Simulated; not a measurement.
# TaRu: the cost of one run

Program: an electronic-structure code. Level of theory: DFT PBE, scalar-relativistic, plane waves, PAW. These are calculated values, not measurements.

3 further runs of the same task are left out: 3 set aside as unsound or not needed.

**1. The structure to begin with**

Symmetry: Pm-3m, No. 221, cubic system. Conventional cell: a = 3.174 Å, b = 3.174 Å, c = 3.174 Å, α = 90.00°, β = 90.00°, γ = 90.00°. Ta (site symmetry m-3m) has 8 Ru at 2.75 Å as nearest neighbours. Ru (site symmetry m-3m) has 8 Ta at 2.75 Å as nearest neighbours.

Structure file:

```cif
data_structure
_symmetry_space_group_name_H-M 'Pm-3m'
_symmetry_Int_Tables_number 221
_cell_length_a 3.1737
_cell_length_b 3.1737
_cell_length_c 3.1737
_cell_angle_alpha 90.000
_cell_angle_beta 90.000
_cell_angle_gamma 90.000
_cell_volume 31.97
loop_
_atom_site_label
_atom_site_type_symbol
_atom_site_symmetry_multiplicity
_atom_site_Wyckoff_symbol
_atom_site_fract_x
_atom_site_fract_y
_atom_site_fract_z
_atom_site_occupancy
Ta1 Ta 1 b 0.50000 0.50000 0.50000 1
Ru1 Ru 1 a 0.00000 0.00000 0.00000 1
```

This cell was relaxed beforehand with the same method: volume 15.98 Å³/atom, gap on the mesh none (metal).

**2. Static run: bands, density of states and charges**

Input file input.yaml:

```yaml
crystal:
  lattice:
    - [3.1736664287, 0.0, 0.0]
    - [0.0, 3.1736664287, 0.0]
    - [0.0, 0.0, 3.1736664287]
  atoms:
    - { symbol: Ta, position: [0.5, 0.5, 0.5] }
    - { symbol: Ru, position: [0.0, 0.0, 0.0] }
basis:
  ecutwfc: 420
kpoints:
  mp_grid: { grid: [14, 14, 14] }
  band_path:
    path:
      - [[0.0, 0.0, 0.0], [0.0, 0.5, 0.0], [0.5, 0.5, 0.0], [0.0, 0.0, 0.0], [0.5, 0.5, 0.5], [0.0, 0.5, 0.0]]
      - [[0.5, 0.5, 0.5], [0.5, 0.5, 0.0]]
    npoints: 14
hamiltonian:
  xc: pbe
scf:
  occupations: { method: gaussian, width: 0.1 }
  n_extra_bands: 6
output:
  forces: true
  stress: true
  eigenvalues: true
  populations: true
  dos: { projected: true, de: 0.02, nscf_kmesh: { grid: [21, 21, 21] } }
  bader: true
  write_density: true
  write_potential: true
  elf: true
  volumetric_format: npy
```

The run is started by

```console
dft run input.yaml --threads 1 --pin off --max-ram 2560MiB --backend cpu --events-out ev --progress --plain --runs-dir out
```

**Question.** How long does this run take on 1 thread of Intel Xeon 6975P-C (Granite Rapids), shared host, and how much memory does it need?

About 27 s, with a peak of 0.44 GiB.
